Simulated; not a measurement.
One structure, 3 elements: NaI, KI, CsI

Plane-wave DFT with scalar-relativistic PAW potentials, cutoff 420 eV, Γ-centred meshes chosen by cell and gap, Gaussian smearing with energies taken to zero width. Every cell was relaxed (cell and atoms) in a run of its own, within the symmetry of its start. Functional: PBEsol.

All members share space group Fm-3m and the same sites; only the element on one set of sites changes (Na, K, Cs). Members needn't be the stable form of their composition. Energies over the elements, where given, are against the elements' standard states in the same functional (H₂, N₂, O₂ and halogens uncorrected, Hg as a solid). The first member:

Space group Fm-3m (No. 225). a = 6.401 Å, b = 6.401 Å, c = 6.401 Å, α = 90.00°, β = 90.00°, γ = 90.00°
```csv
atom,site,symmetry,x,y,z
Na,4a,m-3m,0.0000,0.0000,0.0000
I,4b,m-3m,0.5000,0.0000,0.0000
```

```csv
compound,V (Å³/atom),a (Å),gap on mesh (eV),energy over elements (eV/atom)
NaI,32.78,6.401,3.60,-1.262
CsI,55.69,7.638,3.91,-1.541
```

Problem. Predict the member with K.

Solution. V (Å³/atom) 42.98, a (Å) 7.006, gap on mesh (eV) 3.87, energy over elements (eV/atom) -1.470. Interpolating linearly in period between Na and Cs would give 40.42 Å³/atom (6.0 % too small) and a gap of 3.70 eV, with -1.355 eV/atom over the elements. Over the whole series the volume grows at each step down the group; the gap widens; binding against the elements strengthens.

Spin-orbit coupling is left out, which matters for the bands of heavy elements.

Cost: 7 timed runs behind this took 1.7 to 11 s of wall time each (median 2.2 s), on 1 to 4 threads of various AMD EPYC, Arm Neoverse and Intel Xeon processors (where recorded). Launch command of the longest: `dft run input.yaml --threads 2 --pin off --max-ram 5120MiB --backend cpu --events-out ev --progress --plain --runs-dir out`. Some hosts were shared, and the program was a development build.
